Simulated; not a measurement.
# How much do the gradients of Li2S with Te replacing S depend on the method?

Cell: a supercell of Li2S (antifluorite type, Fm-3m) built from a computed structure from the Materials Project (it need not be an observed phase), with the ions relaxed around the defect (PBE).

Space group Fm-3m (No. 225); a = 11.3407 Å.

| site | Wyckoff | site symmetry | x | y | z |
| --- | --- | --- | --- | --- | --- |
| Li1 | 32f | .3m | 0.3760 | 0.3760 | 0.3760 |
| Li4 | 32f | .3m | 0.8680 | 0.6320 | 0.6320 |
| Te | 4a | m-3m | 0.0000 | 0.0000 | 0.0000 |
| S18 | 24d | m.mm | 0.2500 | 0.2500 | 0.0000 |
| S24 | 4b | m-3m | 0.5000 | 0.5000 | 0.5000 |

One atom of each set is listed; the run and its k-mesh use a cell of 24 atoms with edges of 8.02, 8.02, 8.02 Å.

First run. Method: Kohn–Sham DFT, PBE, plane waves and PAW, scalar-relativistic, 420 eV cutoff, Γ-centred 3×3×3 k-points, Fermi–Dirac smearing 0.01 eV.

```
site  V_zz (10²¹ V/m²)     η
 Li4             0.047  0.00
  Te              0.00     –
 S18             -1.82  0.39
```

Second run. The same atoms and settings, except that the functional is r2SCAN and the cutoff is 500 eV.

(1) Given the first result, estimate the second.

Answers

(1) 

```csv
site,V_zz,η,change of V_zz
Li4,0.045,0.00,0.00
Te,0.00,–,0.00
S18,-1.85,0.37,-0.03
```

No V_zz moves by more than 0.03. In per cent, |V_zz| changes by +1 on S (all sites that start above 0.5). Other sites with |V_zz| of 0.02 or less aren't listed.

The defect repeats with the cell of 24 atoms, so it feels its images: sites between two images don't show the values beside a lone defect, and zeros or small values of η there can come from the images' arrangement. The relaxation keeps the site symmetry m-3m of the start, so the impurity can't leave its site; a start off the site could end lower. Without spin–orbit coupling the gradients at and beside Te can be off by some per cent, at some sites by more.

Cost: of two timed runs behind this (inputs of 24 atoms), the shorter took 34 s of wall time and the longer 41 s, on one thread of Arm Neoverse V1. Launch command: `dft run input.yaml --threads 1 --pin off --max-ram 2560MiB --backend cpu --events-out ev --progress --plain --runs-dir out`. The hosts were shared, and the program was a development build.
